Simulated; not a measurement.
The cell is COD entry 9008724, as deposited and not checked against the literature; nothing was relaxed.

Input and log of a run on SnSb: DFT, PBE, all-electron LAPW, scalar-relativistic.

```yaml
crystal:
  lattice:
    - [0.0, 3.065, 3.065]
    - [3.065, 0.0, 3.065]
    - [3.065, 3.065, 0.0]
  atoms:
    - { symbol: Sn, position: [0.0, 0.0, 0.0] }
    - { symbol: Sb, position: [0.5, 0.5, 0.5] }
kpoints:
  mp_grid: { grid: [10, 10, 10] }
  band_path:
    path:
      - [0.0, 0.0, 0.0]
      - [0.5, 0.0, 0.5]
      - [0.625, 0.25, 0.625]
      - [0.375, 0.375, 0.75]
      - [0.0, 0.0, 0.0]
      - [0.5, 0.5, 0.5]
      - [0.5, 0.25, 0.75]
      - [0.5, 0.0, 0.5]
    npoints: 8
scf:
  occupations: { method: fermi_dirac, width: 0.05 }
hamiltonian:
  xc: pbe
  pseudopotentials: { kind: all_electron, lapw: { basis_error: 0.001 } }
output:
  forces: true
  stress: true
  eigenvalues: true
  populations: true
  dos: { projected: true, de: 0.2, e_range: [-14, 8] }
```

Output:

```
Sn: projections on atomic orbitals take those of the free atom 1s2 2s2 2p6 3s2 3p6 3d10 4s2 4p6 4d10 5s2 5p2, of charge +0.00 (hamiltonian.pseudopotentials.projection_atoms)
Sb: projections on atomic orbitals take those of the free atom 1s2 2s2 2p6 3s2 3p6 3d10 4s2 4p6 4d10 5s2 5p3, of charge +0.00 (hamiltonian.pseudopotentials.projection_atoms)
LAPW: plane waves up to 7.286 Å⁻¹, error target 1.0e-3 eV per atom; small_component_spin mean_spin; Sn in spheres of 1.539 Å, 22 of its electrons in bands, Dirac shells []; Sb in spheres of 1.526 Å, 23 of its electrons in bands, Dirac shells []
Engine: dft
Pseudopotentials: kind: all_electron
Pseudopotential: Sn, LAPW, valence charge 22, Koelling and Harmon's equation, gaussian nucleus
Pseudopotential: Sb, LAPW, valence charge 23, Koelling and Harmon's equation, gaussian nucleus
Functional definition: PBE
  parameter kappa = 0.804
  parameter beta = 0.06672455060314922
  exchange = pbe_x(kappa = kappa, mu = beta*pi^2/3)
  correlation = pbe_c(beta = beta)
Crystal: 2 atoms, lattice volume = 57.587 Å³
Basis set: ecut = 202.24153927363372 eV, 339 PW (Γ), exchange–correlation at level 2
Bands: 27, of which v1, the nominal top of the filled ones, is band 23 counted from 1 (22 counted from 0)
Symmetry: 48 space group operations
Space group: Fm-3m (ITA 225), of the structure as read, at distance tolerance 3.9e-5 Å
k-points: 47 of 1000
Non-local potential: Sn, projectors of the file, none
Non-local potential: Sb, projectors of the file, none
Initial density: superposition of atomic densities (chi_scale 0.1, normalization cell, long waves kept (reshape's long-wave potential 0.00 eV rms))
Initial wavefunctions: plane waves of lowest kinetic energy (no species holds an atomic orbital)
Functional: x = pbe(κ = 0.804, μ = 0.2195149727645171), c = pbe(β = 0.06672455060314922)
iter 1 solved again at ethr=1.70e-4 eV; its pass at ethr=1.00e-1 eV (dr2=7.65e-2 eV) is discarded
SCF iter   1: F=—  HF=-344457.613654 eV  |F-HF|=—  |Δ(HF+E_count)|=         —  Δρ=1.06e-2  dr2=7.70e-2  ethr=1.70e-4  ⟨swp⟩=3.0  Hψ=8412  notcnv=0
preconditioner: auto → Kerker (q_TF=auto, 2.618 Å⁻¹)  [metal: Δε(μ)=0.035 eV  Ē_g=17.388 eV  σ=0.050 eV  W_gap=0.17  n_scr=14 (ndim 8)  ℏωp=21.3 eV  f_vac=0.006  D(μ)=1.61/eV (n_scr^D=14)]
SCF iter   2: F=—  HF=-344457.599140 eV  |F-HF|=—  |Δ(HF+E_count)|=   1.45e-2  Δρ=7.01e-3  dr2=3.50e-2  ethr=1.70e-4  ⟨swp⟩=2.0  Hψ=3899  notcnv=0
SCF iter   3: F=—  HF=-344457.602051 eV  |F-HF|=—  |Δ(HF+E_count)|=   2.91e-3  Δρ=3.67e-3  dr2=1.16e-2  ethr=7.78e-5  ⟨swp⟩=2.0  Hψ=3815  notcnv=0
SCF iter   4: F=—  HF=-344457.603280 eV  |F-HF|=—  |Δ(HF+E_count)|=   1.23e-3  Δρ=1.36e-3  dr2=2.01e-3  ethr=2.58e-5  ⟨swp⟩=2.0  Hψ=3814  notcnv=0
SCF iter   5: F=—  HF=-344457.603509 eV  |F-HF|=—  |Δ(HF+E_count)|=   2.29e-4  Δρ=4.80e-4  dr2=2.26e-4  ethr=4.46e-6  ⟨swp⟩=2.0  Hψ=3818  notcnv=0
SCF iter   6: F=—  HF=-344457.603513 eV  |F-HF|=—  |Δ(HF+E_count)|=   3.47e-6  Δρ=2.94e-4  dr2=6.48e-5  ethr=5.03e-7  ⟨swp⟩=2.2  Hψ=3810  notcnv=0
SCF iter   7: F=—  HF=-344457.603554 eV  |F-HF|=—  |Δ(HF+E_count)|=   4.06e-5  Δρ=9.72e-5  dr2=7.69e-6  ethr=1.44e-7  ⟨swp⟩=3.0  Hψ=3993  notcnv=0
iter 8 solved again at ethr=1.32e-9 eV; its pass at ethr=1.71e-8 eV (dr2=5.92e-7 eV) is discarded
SCF iter   8: F=—  HF=-344457.603560 eV  |F-HF|=—  |Δ(HF+E_count)|=   6.05e-6  Δρ=2.26e-5  dr2=5.92e-7  ethr=1.32e-9  ⟨swp⟩=2.0  Hψ=6639  notcnv=0
SCF iter   9: F=-344457.603560 eV  HF=-344457.603560 eV  |F-HF|=1.25e-8  |Δ(HF+E_count)|=   9.33e-8  Δρ=8.09e-6  dr2=6.72e-8  ethr=1.32e-9  ⟨swp⟩=2.1  Hψ=3807  notcnv=0
SCF 1 converged in 9 iterations: F = -344457.603560 eV  dr2 = 6.72e-8
NSCF: frozen V_eff on 57 k-points
SCF converged after 9 iterations
Free energy (F): -344457.603560 eV
Harris-Foulkes:  -344457.603560 eV  (|F-HF|=1.25e-8)
Internal energy: -344457.591608 eV  (E = F + TS)
E sigma→0 (E₀):  -344457.597584 eV
Entropy (-TS):   -0.011952 eV (-5.976 meV/atom)
Fermi energy:    12.825713 eV
--- Per-component energies (eV) ---
  E_band       = -1607.494899
  E_kinetic    = 362655.872221
  E_xc         = -9141.679340
  E_electrostatic = -697971.784489  (all electrons and nuclei)
  E_smearing   = -0.011952  (= −TS)
  E_closure    = 0.000000  (closes the sum)
  E_atoms      = -344449.674827  (free atoms, spherical and without spin; not in F)
  Σ components = -344457.603560   (vs F -344457.603560, Δ=0.00e0)
  Basis errors (estimates in eV, not in F): energy 3.2e-4 per atom: plane waves 3.1e-4 (1.7e-4 summed), levels above the bands 7.5e-50, relativity 3.5e-8, radial functions 9.7e-6, core shells 2.0e-9; eigenvalues (radial functions only) 1.2e-6; not estimated: angular momenta, meshes, grids; target (lapw.basis_error) 1.0e-3; muffin-tin radii Sn 1.539 Å, Sb 1.526 Å
--- Forces (eV/Å), atoms counted from 1 ---
  atom   1  Sn     0.00000000     0.00000000    -0.00000000
  atom   2  Sb    -0.00000000     0.00000000    -0.00000000
  max |Σ_I F_I| component: 6.49e-31 eV/Å
--- Stress (GPa, compression-positive) ---
        1.683410       0.000000       0.000000
        0.000000       1.683410       0.000000
        0.000000       0.000000       1.683410
  P = ⅓ Tr σ = 1.6834 GPa (16.834 kbar)
--- Band table (eV; the first three rows and the last of 47) ---
  k-point 0: bands = ["-131.1729", "-116.5745", "-84.1417", "-84.1417", "-84.1417", "-72.3589", "-72.3589", "-72.3589", "-15.9601", "-15.9601", "-15.9486", "-15.9486", "-15.9486", "-8.5892", "-8.5892", "-8.5798", "-8.5798", "-8.5798", "1.1265", "10.4487", "12.0593", "12.0593", "12.0593", "17.4194", "17.4194", "17.4194", "18.2817"]
  k-point 1: bands = ["-131.1729", "-116.5745", "-84.1417", "-84.1417", "-84.1417", "-72.3589", "-72.3589", "-72.3589", "-15.9599", "-15.9599", "-15.9485", "-15.9483", "-15.9483", "-8.5903", "-8.5903", "-8.5797", "-8.5792", "-8.5792", "1.2391", "9.5884", "12.0745", "12.0745", "12.6753", "16.8591", "16.8591", "16.9949", "18.1366"]
  k-point 2: bands = ["-131.1729", "-116.5745", "-84.1417", "-84.1417", "-84.1417", "-72.3589", "-72.3589", "-72.3589", "-15.9593", "-15.9593", "-15.9481", "-15.9475", "-15.9475", "-8.5935", "-8.5935", "-8.5795", "-8.5771", "-8.5771", "1.5739", "8.1736", "12.1371", "12.1371", "13.3563", "15.8428", "15.8428", "16.1907", "18.3754"]
  k-point 46: bands = ["-131.1729", "-116.5745", "-84.1417", "-84.1417", "-84.1417", "-72.3589", "-72.3589", "-72.3589", "-15.9606", "-15.9572", "-15.9477", "-15.9453", "-15.9427", "-8.6103", "-8.5923", "-8.5789", "-8.5728", "-8.5653", "4.0081", "5.9950", "8.2930", "8.9382", "12.9717", "15.5401", "17.5572", "19.5874", "20.3515"]
--- Löwdin populations: 2 sites ---
  site symbol       q [e]
     0     Sn     49.9827
     1     Sb     50.9650
  spilling = 0.000518 (of n_electrons = 101.000000)
```

Time and hardware: the run behind this (2 atoms in its input) took 20 s of wall time on one thread (processor not recorded). The program was a development build.
